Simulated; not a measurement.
# Ag2O

Level of theory: DFT, PBEsol, scalar-relativistic, no spin polarisation; plane waves to 420 eV with PAW datasets, 12×12×6 k-mesh, Gaussian smearing of 0.05 eV. The datasets are the program's generated set soft_2.

```
Ag O
1.0
     3.08439    0.00000    0.00000
    -1.54220    2.67116    0.00000
     0.00000    0.00000    4.98177
Ag O
2 1
Direct
  0.33333 0.66667 0.29078
  0.66667 0.33333 0.70922
  0.00000 0.00000 0.00000
```

The chain of runs began from a cell as deposited in COD, expanded in volume. Of that entry: the entry's cell lengths or inner coordinates differ somewhat from later room-temperature determinations. The relaxed cell keeps the space group but stands far from the database's in volume, proportions or bond lengths, so the results may not describe the measured structure. The database's entry of this formula in the relaxed cell's space group, P-3m1, has axes of 3.072 × 3.072 × 4.941 Å and 13.46 Å³/atom (1963), the relaxed one 3.084 × 3.084 × 4.982 Å and 13.68.

The run above is the reference. The same cell was run again with other input settings; several of them aren't fit for production, so the rows show the settings' effect and aren't properties of the material.

| keys changed | outcome | ΔE (meV/atom) | P (GPa) | gap on the mesh (eV) | cell moment (μB) | largest force component (eV/Å) | SCF iterations | rough core-seconds | new warnings |
| --- | --- | --- | --- | --- | --- | --- | --- | --- | --- |
| none (reference) | converged | 0.0 | 0.0 | metal | – | 0.000 | – | – | – |
| scf.occupations.method: "gaussian" → "fermi_dirac"; scf.mixing.algorithm: "broyden"; scf.mixing.beta: 0.5; scf.mixing.ndim: 2 | converged | -0.2 | 0.1 | metal | – | 0.001 | 10 | 10 | – |
| hamiltonian.xc: "pbesol" → "rpbe"; scf.initial_density.chi_scale: 0.0 | converged | – | 12.8 | metal | – | 0.063 | 10 | 11 | – |
| scf.algorithm: "direct_min" | converged | 0.0 | 0.0 | metal | – | 0.000 | 7 | 50 | – |
| accuracy: "low"; scf.initial_density.chi_scale: 0.3 | converged | 0.0 | 0.0 | metal | – | 0.000 | 11 | 17 | – |

ΔE is the energy with the smearing extrapolated to zero. It is left out where the change alters the Hamiltonian or the spin treatment. The varied runs start from atomic densities (corrected by the program's trained start where that serves), with the default search for lower states unless a row changes it.

What happens with these changes: scf.occupations.method: "gaussian" → "methfessel_paxton"; scf.occupations.width: 0.05 → 0.025?

outcome converged, ΔE (meV/atom) 0.1, P (GPa) 0.0, gap on the mesh (eV) metal, largest force component (eV/Å) 0.002, SCF iterations 7, rough core-seconds 9.

Changing scf.algorithm only steers the path to self-consistency, so the energy stays within 0.5 meV/atom.

1 further run (cut off, refused for memory, with changed atoms or starts, or in doubt) is left out.

Hardware used for the timed runs behind this: 4 threads of Arm Neoverse N1. The hosts were shared, and the program was a development build.
